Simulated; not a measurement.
An input for Cu

Cu is taken as a measured crystal structure (space group Fm-3m), 1 atom in the cell. Source: COD entry 5000216; it may be a high-temperature, high-pressure or metastable form.

Computed with an electronic-structure code, DFT, PBE, PAW, plane waves, scalar-relativistic.

```yaml
crystal:
  lattice:
    - [0.0, 1.8075, 1.8075]
    - [1.8075, 0.0, 1.8075]
    - [1.8075, 1.8075, 0.0]
  atoms:
    - { symbol: Cu, position: [0.0, 0.0, 0.0] }
hamiltonian:
  xc: pbe
  pseudopotentials: { kind: paw }
basis:
  ecutwfc: 420
kpoints:
  mp_grid: { grid: [15, 15, 15] }
scf:
  occupations: { method: fixed }
  lower_state_search: "off"
  max_iter: 80
output:
  forces: true
  stress: true
```

Command:
```sh
dft run input.yaml --threads 2 --pin off --max-ram 5120MiB --backend cpu --events-out ev --progress --plain --runs-dir out
```

Machine: 2 threads of Intel(R) Xeon(R) Platinum 8375C CPU @ 2.90GHz (Ice Lake), on a shared host.

Question: Does the program run this input?

Answer: No, it refuses it: inconsistent input (scf.occupations.method, magnetization): a σ = 0 step fill (method: fixed, or a smearing width below the step floor) cannot realise an odd electron count (19) without a locked total moment — the per-k integer fill puts the same N_el/2 bands in each spin channel; set magnetization.spin_polarized: true with magnetization.spin_locking.lock_magnetization: hard and an odd magnetization.initial_magnetization (the unpaired electron then fills one channel), or use a smearing method with a finite width, such as fermi_dirac

Question: What has to change?

Answer: The setting at fault is “fixed occupations”: with Fermi–Dirac smearing of 0.1 eV and the automatic number of bands the same cell converges in 6 iterations, with no gap on the k-mesh. Changes that cure it: Fermi–Dirac smearing of 0.1 eV (6 iterations).
